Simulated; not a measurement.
## Ti3Hg, space group Pm-3m: a convergence test of the plane-wave cutoff

Computed with an electronic-structure code through its Python package.

`ecut.py`
```python
# -*- coding: utf-8 -*-
"""Cutoff test for Ti3Hg."""

import warnings

import dft as az

warnings.simplefilter("ignore", az.DeckWarning)

xtal = (
    az.Lattice.cubic(4.1654)
    .space_group(221)
    .atom("Ti", (0.0, 0.5, 0.5))
    .atom("Hg", (0.0, 0.0, 0.0))
)

base = (
    xtal.calculation()
    .functional(az.Functional.PBE, dispersion="d3bj")
    .kpoints(mesh=(6, 6, 6), center="gamma")
    .occupations(az.OccupationsMethod.FERMI_DIRAC, width=150 * az.meV)
    .mixing("anderson", beta=0.1)
    .band_table()
)

rows = []
for value in [250, 300, 350, 400]:
    data = base.basis(value).run().report
    rows.append((value, data["free_energy_ev"] / len(data["lattice"]["sites"]), data["n_iterations"], data["gap_by_band_count_ev"], data["n_pw"]))

print(" cutoff (eV)   F/atom (eV)    iterations  gap by band count (eV)   plane waves")
for row in rows:
    print(f"{str(row[0]):>12s}  {row[1]:12.5f}  {row[2]:12d}  {row[3]:22.3f}  {row[4]:12d}")

# differences from the last row
for row in rows[:-1]:
    shift = 1000 * (row[1] - rows[-1][1])
    print(f"{row[0]}: {shift:+.2f} meV/atom" + ("  (within 1 meV)" if abs(shift) < 1 else ""))
```

Running `python ecut.py` prints:
```text
 cutoff (eV)   F/atom (eV)    iterations  gap by band count (eV)   plane waves
         250   -5327.69377            12                  -0.676           619
         300   -5328.65097            11                  -0.783           847
         350   -5328.77747            10                  -0.785          1045
         400   -5328.78520            10                  -0.786          1357
250: +1091.43 meV/atom
300: +134.23 meV/atom
350: +7.73 meV/atom
```

Reading the output:
- Dispersion corrections can be off by several per cent in the lattices of metals, and by several GPa in the pressure at a fixed cell.
- The mesh is modest for a metal, so energies can be off by several to tens of meV an atom and pressures by half a GPa or more; differences at equal mesh fare better.
- A Fermi-Dirac width this large means warm electrons, whose thermal share enters the free energy.
- A gap by band count of zero or less means overlapping bands, a metal.
- The starting cell is as deposited in a crystallographic database; the results hold for this polymorph, which needn't be the stable one.
- Gaps and levels are Kohn-Sham values on a finite set of k-points, without spin-orbit coupling.
- Shifts are counted from the last row, which is itself no proven limit.
- The script silences the warnings on its input, which a real study should read.

(A comment or docstring line of the script was reworded after the run, the code is as it ran; lines on the test bed's own set-up are left out of the output.)

Run times: 5 timed runs behind this (inputs of 4 atoms) took 0.87 to 5.3 s of wall time each (median 1.1 s), on one thread (processor not recorded). The program was a development build.
